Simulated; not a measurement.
# Ru on a Si site in Si7Ge

The calculation used DFT PBE, scalar-relativistic, plane waves, PAW. Run with 420 eV cutoff, 3×3×3 k-mesh, Gaussian smearing of 0.02 eV, collinear spin.

Host crystal, relaxed:

```cif
data_structure
_symmetry_space_group_name_H-M 'P 1'
_symmetry_Int_Tables_number 1
_cell_length_a 5.5007
_cell_length_b 5.5007
_cell_length_c 5.5007
_cell_angle_alpha 90.000
_cell_angle_beta 90.000
_cell_angle_gamma 90.000
_cell_volume 166.44
loop_
_atom_site_label
_atom_site_type_symbol
_atom_site_fract_x
_atom_site_fract_y
_atom_site_fract_z
_atom_site_occupancy
Si1 Si 0.25290 0.25290 0.25290 1
Si2 Si 0.00000 0.50000 0.50000 1
Si3 Si 0.50000 0.50000 0.00000 1
Si4 Si 0.50000 0.00000 0.50000 1
Si5 Si 0.74710 0.25290 0.74710 1
Si6 Si 0.74710 0.74710 0.25290 1
Si7 Si 0.25290 0.74710 0.74710 1
Ge1 Ge 0.00000 0.00000 0.00000 1
```

Supercell of 32 atoms, rows in host cell vectors: -1 1 1; 1 -1 1; 1 1 -1. Atoms relax at the host's cell, keeping the symmetry that the supercell leaves at the site. The cell is small, so energies carry finite-size errors of tenths of an eV. The host's Kohn–Sham gap is 0.42 eV.

Starting moments were lost in some runs.

Defect: Ru on a Si site, charge 0.

Command:

```bash
dft run input.yaml --threads 4 --pin off --max-ram 10240MiB --backend cpu --events-out ev --progress --plain --runs-dir out
```

The input:

```yaml
crystal:
  lattice:
    - [-5.5007066959, 5.5007066959, 5.5007066959]
    - [5.5007066959, -5.5007066959, 5.5007066959]
    - [5.5007066959, 5.5007066959, -5.5007066959]
  atoms:
    - { symbol: Ru, position: [0.2528964932, 0.2528964932, 0.2528964932], spin: 2.0 }
    - { symbol: Si, position: [0.7528964932, 0.7528964932, 0.2528964932] }
    - { symbol: Si, position: [0.7528964932, 0.2528964932, 0.7528964932] }
    - { symbol: Si, position: [0.2528964932, 0.7528964932, 0.7528964932] }
    - { symbol: Si, position: [0.5, 0.75, 0.75] }
    - { symbol: Si, position: [0.0, 0.25, 0.75] }
    - { symbol: Si, position: [0.0, 0.75, 0.25] }
    - { symbol: Si, position: [0.5, 0.25, 0.25] }
    - { symbol: Si, position: [0.25, 0.25, 0.5] }
    - { symbol: Si, position: [0.75, 0.75, 0.5] }
    - { symbol: Si, position: [0.75, 0.25, 0.0] }
    - { symbol: Si, position: [0.25, 0.75, 0.0] }
    - { symbol: Si, position: [0.25, 0.5, 0.25] }
    - { symbol: Si, position: [0.75, 0.0, 0.25] }
    - { symbol: Si, position: [0.75, 0.5, 0.75] }
    - { symbol: Si, position: [0.25, 0.0, 0.75] }
    - { symbol: Si, position: [0.5, 0.7471035068, 0.5] }
    - { symbol: Si, position: [0.0, 0.2471035068, 0.5] }
    - { symbol: Si, position: [0.0, 0.7471035068, 0.0] }
    - { symbol: Si, position: [0.5, 0.2471035068, 0.0] }
    - { symbol: Si, position: [0.5, 0.5, 0.7471035068] }
    - { symbol: Si, position: [0.0, 0.0, 0.7471035068] }
    - { symbol: Si, position: [0.0, 0.5, 0.2471035068] }
    - { symbol: Si, position: [0.5, 0.0, 0.2471035068] }
    - { symbol: Si, position: [0.7471035068, 0.5, 0.5] }
    - { symbol: Si, position: [0.2471035068, 0.0, 0.5] }
    - { symbol: Si, position: [0.2471035068, 0.5, 0.0] }
    - { symbol: Si, position: [0.7471035068, 0.0, 0.0] }
    - { symbol: Ge, position: [0.0, 0.5, 0.5] }
    - { symbol: Ge, position: [0.5, 0.0, 0.5] }
    - { symbol: Ge, position: [0.5, 0.5, 0.0] }
    - { symbol: Ge, position: [0.0, 0.0, 0.0] }
  host:
    lattice:
      - [5.5007066959, 0.0, 0.0]
      - [0.0, 5.5007066959, 0.0]
      - [0.0, 0.0, 5.5007066959]
    atoms:
      - { symbol: Si, position: [0.2528964932, 0.2528964932, 0.2528964932] }
      - { symbol: Si, position: [0.0, 0.5, 0.5] }
      - { symbol: Si, position: [0.5, 0.5, 0.0] }
      - { symbol: Si, position: [0.5, 0.0, 0.5] }
      - { symbol: Si, position: [0.7471035068, 0.2528964932, 0.7471035068] }
      - { symbol: Si, position: [0.7471035068, 0.7471035068, 0.2528964932] }
      - { symbol: Si, position: [0.2528964932, 0.7471035068, 0.7471035068] }
      - { symbol: Ge, position: [0.0, 0.0, 0.0] }
basis:
  ecutwfc: 420
  xc_grid: 2
kpoints:
  mp_grid: { grid: [3, 3, 3], shift: [0.0, 0.0, 0.0] }
hamiltonian:
  xc: pbe
scf:
  occupations: { method: gaussian, width: 0.02 }
output:
  forces: true
  stress: false
  eigenvalues: true
  populations: true
  charged_corrections:
    defect_position: [0.25289649, 0.25289649, 0.25289649]
    epsilon: [[13.5243, 0.0, 0.0], [0.0, 13.5243, 0.0], [0.0, 0.0, 13.5243]]
  write_density: true
  write_potential: true
  elf: true
  volumetric_format: npy
magnetization:
  spin_polarized: true
relax:
  adjacent_minimum: "off"
  f_tol: 0.025
  max_steps: 45
```

From the output:

```
Warning: RAYON_NUM_THREADS=4 ignored (pool sized by the plan → 4); use --threads N
Crystal: 32 atoms, lattice volume = 665.757 Å³
Basis set: ecut = 420 eV, 12887 PW (Γ), exchange–correlation on 128×128×128 points (8 copies of the dense FFT grid, shifted against one another)
Bands: 123, of which v1, the nominal top of the filled ones, is band 90 counted from 1 (89 counted from 0)
Symmetry: 6 space group operations
Space group: R3m (ITA 160), of the structure as read, at distance tolerance 8.7e-5 Å
k-points: 6 of 27 (time reversal used)
relax step   1: F+E_penalty+E_count = -40224.13153176 eV  Δ(F+E_penalty+E_count) = +0.000e0 eV  max|allowed force component| = 3.493e-1 eV/Å  Δτ_max = 0.0000 Å
relax step   2: F+E_penalty+E_count = -40224.17843265 eV  Δ(F+E_penalty+E_count) = -4.690e-2 eV  max|allowed force component| = 7.043e-2 eV/Å  Δτ_max = 0.0387 Å
relax step   3: F+E_penalty+E_count = -40224.18068798 eV  Δ(F+E_penalty+E_count) = -2.255e-3 eV  max|allowed force component| = 8.857e-3 eV/Å  Δτ_max = 0.0078 Å
SCF converged after 9 iterations
Free energy (F): -40224.180688 eV
E sigma→0 (E₀):  -40224.180688 eV
Fermi energy:    6.671253 eV
```

The relaxation gained 0.05 eV in 3 steps. Time: 63 s on 4 threads of AMD EPYC 9R45 96-Core Processor (Zen 5), on a shared host, peak memory 2.3 GiB.